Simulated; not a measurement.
## A plane-wave run on SbRh

The input, for the program (plane waves, PAW):

```yaml
crystal:
  lattice:
    - [6.02773323, 0.0, 0.0]
    - [0.0, 3.89827331, 0.0]
    - [0.0, 0.0, 6.38343389]
  atoms:
    - { symbol: Rh, position: [0.0053, 0.25, 0.1942], spin: 1, spin_axis: [0.78107, 0.18564, 0.59621] }
    - { symbol: Rh, position: [0.4947, 0.75, 0.6942], spin: 1, spin_axis: [0.1956, -0.5625, -0.80333] }
    - { symbol: Rh, position: [0.5053, 0.25, 0.3058], spin: 1, spin_axis: [0.28757, -0.21007, -0.93444] }
    - { symbol: Rh, position: [0.9947, 0.75, 0.8058], spin: 1, spin_axis: [-0.99099, 0.09853, -0.09075] }
    - { symbol: Sb, position: [0.1949, 0.25, 0.5915] }
    - { symbol: Sb, position: [0.3051, 0.75, 0.0915] }
    - { symbol: Sb, position: [0.6949, 0.25, 0.9085] }
    - { symbol: Sb, position: [0.8051, 0.75, 0.4085] }
  symmetry: { tolerance: 0.0003 }
kpoints:
  mp_grid: { grid: [4, 6, 4], shift: [0, 0, 0] }
  band_path:
    path:
      - [0.0, 0.0, 0.0]
      - [0.5, 0.0, 0.0]
      - [0.5, 0.5, 0.0]
      - [0.0, 0.5, 0.0]
      - [0.0, 0.0, 0.0]
      - [0.0, 0.0, 0.5]
      - [0.5, 0.0, 0.5]
      - [0.5, 0.5, 0.5]
      - [0.0, 0.5, 0.5]
    npoints: 6
magnetization:
  noncollinear: true
  spin_orbit: false
scf:
  occupations: { method: fermi_dirac, width: 0.0794 }
  lower_state_search: "off"
  max_iter: 200
hamiltonian:
  pseudopotentials: { kind: paw }
  xc: pbe
basis:
  ecutwfc: 420
  fft_grid_basis: typed
output:
  forces: true
  stress: true
  eigenvalues: true
  bader: true
  populations: true
  elf: true
  write_potential: true
  volumetric_format: npy
  dos:
    e_range: [-12, 8]
    de: 0.05
    projected: { site_lists: { Rh: [Rh], Sb: [Sb] } }
    method: { smearing: { sigma: 0.1, scheme: gaussian } }
checkpoint:
  read: saved_state
```

The run starts from an earlier solution of this cell. The state carries no moments; the state need not be the lowest.

Output (shortened):

```
Magnetization: |M| = 0.0000 μB,  M = ( 0.0000, +0.0000, +0.0000) μB
Absolute magnetization: 0.0000 μB (∫|m|, with the PAW one-centre terms)
  site 0: m = ( 0.0000,  0.0000,  0.0000) μB, |m| = 0.0000 μB  (R = 1.08 Å)
  site 1: m = (+0.0000, +0.0000, +0.0000) μB, |m| = 0.0000 μB  (R = 1.08 Å)
  site 2: m = ( 0.0000,  0.0000, +0.0000) μB, |m| = 0.0000 μB  (R = 1.08 Å)
  site 3: m = (+0.0000, +0.0000, +0.0000) μB, |m| = 0.0000 μB  (R = 1.08 Å)
  site 4: m = ( 0.0000,  0.0000,  0.0000) μB, |m| = 0.0000 μB  (R = 1.08 Å)
  site 5: m = (+0.0000,  0.0000,  0.0000) μB, |m| = 0.0000 μB  (R = 1.08 Å)
  site 6: m = ( 0.0000,  0.0000,  0.0000) μB, |m| = 0.0000 μB  (R = 1.08 Å)
  site 7: m = (+0.0000, +0.0000,  0.0000) μB, |m| = 0.0000 μB  (R = 1.08 Å)
Free energy (F): -51553.2844 eV
Harris-Foulkes:  -51553.2844 eV  (|F-HF|=1.16e-10)
Internal energy: -51553.2225 eV  (E = F + TS)
E sigma→0 (E₀):  -51553.2535 eV
Entropy (-TS):   -0.0618 eV (-7.730 meV/atom)
Fermi energy:    16.9149 eV
--- Stress (GPa, compression-positive) ---
        1.5196       0.0000       0.0000
        0.0000       2.2397       0.0000
        0.0000       0.0000       2.0151
  P = ⅓ Tr σ = 1.9248 GPa (19.248 kbar)
--- Bader charges: 8 sites ---
  site symbol  charge [e]  shift [e]  m_x [muB]  m_y [muB]  m_z [muB]
     0     Rh     -0.4779     0.0003     0.0000     0.0000     0.0000
     1     Rh     -0.4779     0.0003     0.0000     0.0000     0.0000
     2     Rh     -0.4779     0.0003     0.0000     0.0000     0.0000
     3     Rh     -0.4779     0.0003     0.0000     0.0000     0.0000
     4     Sb      0.4779     0.0003     0.0000     0.0000     0.0000
     5     Sb      0.4779     0.0003     0.0000     0.0000     0.0000
     6     Sb      0.4779     0.0003     0.0000     0.0000     0.0000
     7     Sb      0.4779     0.0003     0.0000     0.0000     0.0000
```

Total energies depend on the potentials used, so only differences within one code and one set of settings carry meaning.

Origin: a database entry at a rescaled volume.

Run time: the run behind this (8 atoms in its input) took 4.2 min (wall time) on 4 threads (processor not recorded). The program was a development build.
